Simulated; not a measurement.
The following input was run with an electronic-structure code.

```yaml
crystal:
  lattice:
    - [3.9758622186, 0.0, 0.0]
    - [0.0, 3.9758622186, 0.0]
    - [0.0, 0.0, 5.9474836692]
  atoms:
    - { symbol: Zn, position: [0.5, 0.0, 0.8270886243] }
    - { symbol: Zn, position: [0.0, 0.5, 0.1729113757] }
    - { symbol: Se, position: [0.0, 0.0, 0.5] }
    - { symbol: S, position: [0.5, 0.5, 0.0] }
basis:
  ecutwfc: 420
kpoints:
  mp_grid: { grid: [8, 8, 6] }
hamiltonian:
  xc: pbe
scf:
  occupations: { method: gaussian, width: 0.02 }
output:
  forces: true
  stress: true
  eigenvalues: true
```

It can be run as
```bash
dft run input.yaml --threads 1 --pin off --backend cpu --events-out ev --progress --plain --runs-dir out  # memory cap (--max-ram) not shown
```

All numbers below come from an electronic-structure code, DFT PBE, scalar-relativistic, plane waves, PAW.

Part of what the program printed, abridged:

```
Pseudopotentials: kind: paw
Pseudopotential: Zn, paw, valence charge 12, recommended cutoff 420 eV (normal)
Pseudopotential: Se, paw, valence charge 16, recommended cutoff 420 eV (normal)
Pseudopotential: S, paw, valence charge 6, recommended cutoff 420 eV (normal)
Functional definition: PBE
Crystal: 4 atoms, lattice volume = 94.015 Å³
Basis set: ecut = 420 eV, 1819 PW (Γ), exchange–correlation on 54×54×80 points (8 copies of the dense FFT grid, shifted against one another)
Bands: 28, of which v1, the nominal top of the filled ones, is band 23 counted from 1 (22 counted from 0)
Symmetry: 8 space group operations
Space group: P-4m2 (ITA 115), of the structure as read, at distance tolerance 4.5e-5 Å
k-points: 60 of 384 (time reversal used)
Initial density: superposition of atomic densities (neutral atoms: chi_scale 0, normalization atom), corrected by the library's trained network
Initial wavefunctions: pseudopotential atomic-orbital guess
Functional: x = pbe(κ = 0.804, μ = 0.21951497), c = pbe(β = 0.06672455)
SCF iter   1: F=—  HF=-13010.949315 eV  |F-HF|=—  |Δ(HF+E_count)|=         —  Δρ=1.64e-3  dr2=8.24e-3  ethr=1.77e-3  ⟨swp⟩=6.2  Hψ=8078  notcnv=0
SCF iter   2: F=—  HF=-13010.948042 eV  |F-HF|=—  |Δ(HF+E_count)|=   1.27e-3  Δρ=8.17e-4  dr2=1.66e-3  ethr=1.79e-5  ⟨swp⟩=2.0  Hψ=2476  notcnv=0  defer=59
SCF iter   3: F=—  HF=-13010.948079 eV  |F-HF|=—  |Δ(HF+E_count)|=   3.67e-5  Δρ=4.77e-4  dr2=4.02e-4  ethr=3.60e-6  ⟨swp⟩=2.0  Hψ=3226  notcnv=0  defer=59
SCF iter   4: F=—  HF=-13010.948088 eV  |F-HF|=—  |Δ(HF+E_count)|=   8.62e-6  Δρ=2.42e-4  dr2=7.94e-5  ethr=8.73e-7  ⟨swp⟩=2.0  Hψ=2687  notcnv=0  defer=59
SCF iter   5: F=—  HF=-13010.948020 eV  |F-HF|=—  |Δ(HF+E_count)|=   6.76e-5  Δρ=1.40e-4  dr2=1.82e-5  ethr=1.73e-7  ⟨swp⟩=2.0  Hψ=2580  notcnv=0  defer=59
SCF iter   6: F=—  HF=-13010.948019 eV  |F-HF|=—  |Δ(HF+E_count)|=   6.68e-7  Δρ=5.08e-5  dr2=3.39e-6  ethr=3.96e-8  ⟨swp⟩=2.0  Hψ=2653  notcnv=0  defer=59
SCF iter   7: F=—  HF=-13010.948022 eV  |F-HF|=—  |Δ(HF+E_count)|=   2.74e-6  Δρ=1.39e-5  dr2=4.01e-7  ethr=7.37e-9  ⟨swp⟩=2.0  Hψ=2642  notcnv=0  defer=59
SCF iter   8: F=-13010.948022 eV  HF=-13010.948022 eV  |F-HF|=2.94e-8  |Δ(HF+E_count)|=   3.16e-7  Δρ=5.04e-6  dr2=3.97e-8  ethr=2.17e-10  ⟨swp⟩=8.1  Hψ=7438  notcnv=0
SCF 1 converged in 8 iterations: F = -13010.948022 eV  dr2 = 3.97e-8
SCF converged after 8 iterations
Free energy (F): -13010.948022 eV
Harris-Foulkes:  -13010.948022 eV  (|F-HF|=2.94e-8)
Internal energy: -13010.947927 eV  (E = F + TS)
E sigma→0 (E₀):  -13010.947974 eV
Entropy (-TS):   -0.000096 eV (-0.024 meV/atom)
Fermi energy:    5.957129 eV
--- Per-component energies (eV) ---
  E_band       = -428.894745
  E_kinetic    = 485.194546
  E_local      = -6639.021334  (includes V_loc(G=0)·N_el)
  E_nonlocal   = 661.638091
  E_hartree    = 2966.070383
  E_xc         = -473.720295
  E_vxc        = -286.867393  (∫ρ·V_xc dr)
  E_paw        = -6168.623805  (= ΣΔE_a)
  E_vpaw       = -581.981838  (= ΣTr[D̂ρ^β])
  E_aug_tail   = -0.001294  (compensation charges beyond the density's cutoff)
  E_ewald      = -3842.484219
  E_smearing   = -0.000096  (= −TS)
--- Forces (eV/Å), atoms counted from 1 ---
  atom   1  Zn     0.00000000     0.00000000    -2.88193169
  atom   2  Zn     0.00000000     0.00000000     2.88193169
  atom   3  Se     0.00000000     0.00000000     0.00000000
  atom   4  S      0.00000000     0.00000000     0.00000000
--- Stress (GPa, compression-positive) ---
        1.637662       0.000000       0.000000
        0.000000       1.637662       0.000000
        0.000000       0.000000      -6.924115
  P = ⅓ Tr σ = -1.2163 GPa (-12.163 kbar)
--- Band table (eV; the first three rows and the last of 60) ---
  k-point 0: bands = ["-40.6287", "-40.6065", "-40.6065", "-40.5376", "-40.5372", "-8.8211", "-5.8180", "-2.0169", "-1.9239", "-1.9239", "-1.3732", "-1.3680", "-1.2654", "-1.2654", "-1.2553", "-1.2280", "-1.1068", "0.7965", "2.3106", "2.3106", "5.0346", "5.7098", "5.9183", "5.9183", "7.9218", "8.8499", "11.1848", "11.1848"]
  k-point 1: bands = ["-40.6287", "-40.6065", "-40.6065", "-40.5376", "-40.5372", "-8.8135", "-5.8384", "-2.0165", "-1.9230", "-1.9230", "-1.3727", "-1.3676", "-1.2692", "-1.2692", "-1.2676", "-1.2284", "-1.1509", "1.0112", "2.3351", "2.3351", "4.2955", "5.8455", "5.8455", "6.4320", "7.9367", "9.0275", "11.3954", "11.3954"]
  k-point 2: bands = ["-40.6287", "-40.6065", "-40.6065", "-40.5376", "-40.5372", "-8.7980", "-5.8792", "-2.0155", "-1.9213", "-1.9213", "-1.3725", "-1.3668", "-1.3122", "-1.2767", "-1.2767", "-1.2292", "-1.1993", "1.5443", "2.3858", "2.3858", "3.3709", "5.7039", "5.7039", "7.2475", "7.9353", "9.5401", "11.1012", "11.9295"]
  k-point 59: bands = ["-40.6286", "-40.6065", "-40.6065", "-40.5373", "-40.5372", "-8.1690", "-5.3665", "-2.0430", "-2.0430", "-1.4316", "-1.3957", "-1.3957", "-1.3603", "-1.2279", "-1.2279", "-1.0556", "-0.9795", "0.2804", "0.2804", "1.8834", "3.2626", "3.4906", "3.4906", "8.9183", "9.9115", "9.9115", "11.2944", "11.5946"]
```

The run converged.

The smearing is narrow for a metal on this mesh.

Timing: the PBE single point behind this (4 atoms in its input) took 6.6 s of wall time on one thread (processor not recorded). The program was a development build.
